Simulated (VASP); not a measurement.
# CaGa2 under changes of volume

One of the cells (23.366 Å³/atom); the others are scaled copies at fixed shape and fractional positions:

```
CELL_PARAMETERS angstrom
4.26693 0.00000 0.00000
-2.13347 3.69527 0.00000
0.00000 0.00000 4.44566
ATOMIC_POSITIONS crystal
Ga 0.66667 0.33333 0.50000
Ga 0.33333 0.66667 0.50000
Ca 0.00000 0.00000 0.00000
```

The cell comes from a database or a generator and needn't be the stable form of this composition.

```yaml
Program: VASP 6.6.1
Functional: PBE
Potentials_or_basis: VASP PAW PBE potentials, release 64 (Ga_d, Ca_sv)
Cutoff: 520 eV
k_mesh: 7 × 7 × 6
Occupations: fermi-dirac, width 0.05 eV
Spin: no spin polarisation
```

```csv
volume (Å³/atom),energy over the lowest point (meV/atom),pressure (GPa)
21.533,31.70,5.4
21.991,18.25,4.0
22.449,8.75,2.7
23.366,0.00,0.4
23.824,0.09,-0.5
24.282,?,?
```

Problem. What does the run at 24.282 Å³/atom give?

Solution. Energy over the lowest point 2.74 meV/atom; pressure -1.4 GPa.

Worked out: A Birch-Murnaghan fit of order 3 (a polynomial in V^(-2/3)) to the other rows has its minimum at 23.58 Å³/atom with B0 = V·E''(V) = 49 GPa and B' = 4.4 at fixed shape and positions, which overstates the stiffness. It gives 2.75 meV/atom at 24.282 Å³/atom, against the run's 2.74, and -dE/dV = -1.4 GPa, against -1.4.

Energies are extrapolated to zero smearing.

Cost: 6 timed runs behind this (PBE equation of state; inputs of 3 atoms) took 52 to 83 s of wall time each (median 67 s), on one MPI rank of Intel Xeon Platinum 8375C (Ice Lake). Launch command: `mpirun -np 1 vasp_std > vasp.out`. The hosts were shared with other jobs.
